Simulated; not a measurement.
## AlN with Ga replacing Al — gradients around a point defect

Defect: Ga replacing Al, neutral cell, 48 atoms; a supercell of AlN (wurtzite type, P6_3mc) built from a COD entry, with the ions relaxed around the defect (PBE).

```
Ga Al N
1.0
     9.33000    0.00000    0.00000
    -3.11000    5.38668    0.00000
     0.00000    0.00000    9.96000
Ga Al N
1 23 24
Direct
  0.22232 0.16674 0.00090
  0.22223 0.16666 0.49987
  0.22226 0.66669 0.00017
  0.22255 0.66693 0.50015
  0.55601 0.16625 0.00005
  0.55574 0.16634 0.50004
  0.55660 0.66822 0.00000
  0.55588 0.66739 0.50009
  0.88835 0.16692 0.00001
  0.88854 0.16652 0.50001
  0.88782 0.66520 0.99993
  0.88838 0.66616 0.50005
  0.11058 0.33400 0.25141
  0.11093 0.33370 0.74877
  0.11050 0.83181 0.25137
  0.11083 0.83262 0.74880
  0.44557 0.33424 0.25142
  0.44501 0.33377 0.74874
  0.44437 0.83322 0.24994
  0.44445 0.83333 0.74999
  0.77765 0.33317 0.24988
  0.77758 0.33303 0.74995
  0.77796 0.83353 0.24991
  0.77790 0.83358 0.74996
  0.22230 0.16673 0.19730
  0.22226 0.16666 0.69085
  0.22206 0.66654 0.19106
  0.22275 0.66709 0.69034
  0.55537 0.16659 0.19093
  0.55568 0.16617 0.69055
  0.55560 0.66664 0.19089
  0.55587 0.66750 0.69067
  0.88904 0.16684 0.19091
  0.88851 0.16646 0.69052
  0.88891 0.66662 0.19087
  0.88828 0.66613 0.69063
  0.11084 0.33362 0.44181
  0.10839 0.33708 0.93894
  0.11074 0.83256 0.44181
  0.10814 0.82529 0.93899
  0.44504 0.33383 0.44190
  0.45027 0.33783 0.93898
  0.44449 0.83332 0.44061
  0.44427 0.83309 0.94110
  0.77767 0.33319 0.44058
  0.77720 0.33246 0.94080
  0.77787 0.83347 0.44065
  0.77846 0.83427 0.94093
```

Atom numbers follow the list; atoms alike are taken as one site, whose name carries the number of the first.

The defect sits at fractional position (0.2223, 0.1667, 0.0009).

Computed with an electronic-structure code: DFT, PBE, plane waves and PAW (field gradients read without the response of the frozen cores, which leaves them typically 4 to 6 % off), scalar-relativistic, 420 eV cutoff, Γ-centred 3×4×3 k-points, Fermi–Dirac smearing 0.01 eV.

C_Q = eQV_zz/h, which is 24.18 MHz for Q = 1 b and V_zz = 10²¹ V/m²; η = (V_xx − V_yy)/V_zz.

Moments used: Q(69Ga) = 171.0 mb; Q(14N) = 20.44 mb; Q(27Al) = 146.6 mb.

Task: List the sites by distance from the defect with their parameters.

Result: The run is not spin-polarised.

| site | atoms alike | distance (Å) | to the next image (Å) | V_zz (10²¹ V/m²) | η | C_Q (MHz) |
| --- | --- | --- | --- | --- | --- | --- |
| Ga | 1 | 0.00 | 6.22 | 1.09 | 0.09 | 4.50 |
| N38 | 1 | 1.94 | 4.76 | 2.00 | 0.07 | 0.990 |
| N40 | 1 | 1.94 | 4.76 | 2.00 | 0.06 | 0.990 |
| N42 | 1 | 1.94 | 6.46 | 2.02 | 0.04 | 0.997 |
| N25 | 1 | 1.96 | 6.52 | 1.90 | 0.01 | 0.937 |
| Al15 | 1 | 3.08 | 5.36 | 0.47 | 0.41 | 1.66 |
| Al13 | 1 | 3.08 | 5.36 | 0.46 | 0.42 | 1.63 |
| Al17 | 1 | 3.08 | 6.93 | 0.47 | 0.35 | 1.67 |
| N26 | 1 | 3.09 | 6.87 | -0.091 | 0.37 | -0.045 |
| Al12 | 1 | 5.87 | 5.88 | 0.41 | 0.02 | 1.46 |
| N45 | 1 | 6.46 | 6.46 | 0.021 | 0.63 | 0.010 |

The nearest sites are listed, then the nearest (where missing) and the farthest of each element: 11 of 48 sites, with |V_zz| up to 0.53 on the others.

In the pure host the sites of Al and N aren't cubic and carry a gradient already, which isn't given here, so their values aren't the defect's effect alone.

The impurity has 4 N at 1.94–1.96 Å; also 1 N at 3.09 Å.

The defect repeats with the cell of 48 atoms, so it feels its images. Al12 and N45 lie about as near to a second image as to the first, so V_zz and η there (zeros too) aren't those beside a lone defect. The shape of the repeated cell lowers the symmetry of the defect's site from 3m to 1, so η and the spread among like neighbours partly reflect the cell. The cell keeps the host's lattice, and with the defect in it the PBE pressure is 5 GPa.

The relaxation (5 steps) took 89 s of wall time (5.7 min of CPU time) and 2.6 GiB at its peak, on 4 threads of Intel Xeon 6975P-C (Granite Rapids) (x86_64; 16 cores open to the job, memory cap 8.0 GiB, no GPU), a shared host with a load of 0.4 a core.
